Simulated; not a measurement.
Input of a run:

The input input:

```
crystal:
  lattice:
    - [-1.6600964644, 1.6600964644, 4.0931896642]
    - [1.6600964644, -1.6600964644, 4.0931896642]
    - [1.6600964644, 1.6600964644, -4.0931896642]
  atoms:
    - { symbol: Mo, position: [0.0, 0.0, 0.0] }
    - { symbol: Ge, position: [0.33832571, 0.33832571, 0.0] }
    - { symbol: Ge, position: [0.66167429, 0.66167429, 0.0] }
hamiltonian:
  xc: hf
  pseudopotentials: { kind: paw }
kpoints:
  mp_grid: { grid: [6, 6, 6] }
scf:
  occupations: { method: fermi_dirac, width: 0.05 }
output:
  forces: true
  stress: true
  eigenvalues: true
```

Question: What does it give for the largest force?

Answer: 0.516 eV/Å.

Question: What does it give for the band gap on the k mesh?

Answer: None (metal or under the smearing width).

Question: Estimate the pressure.

Answer: 1.3 GPa.

Forces in eV/Å, atoms in the order of the input:
```
Mo   0.000  0.000  0.000
Ge   0.000  0.000  0.516
Ge   0.000  0.000 -0.516
```

Caveat: the k mesh is coarse (spacing up to 0.45 Å⁻¹), so the values aren't converged, least of all with exact exchange; the PAW data sets come from PBE, with cores solved anew for the run's functional, which leaves a small shift of forces and pressure; the thresholds are loose for stress.

Cost: the HF single point behind this (3 atoms in its input) took 41 s on one NVIDIA H100 GPU, with 2 threads of AMD EPYC 7R13 (Zen 3). The host was shared, and the program was a development build.
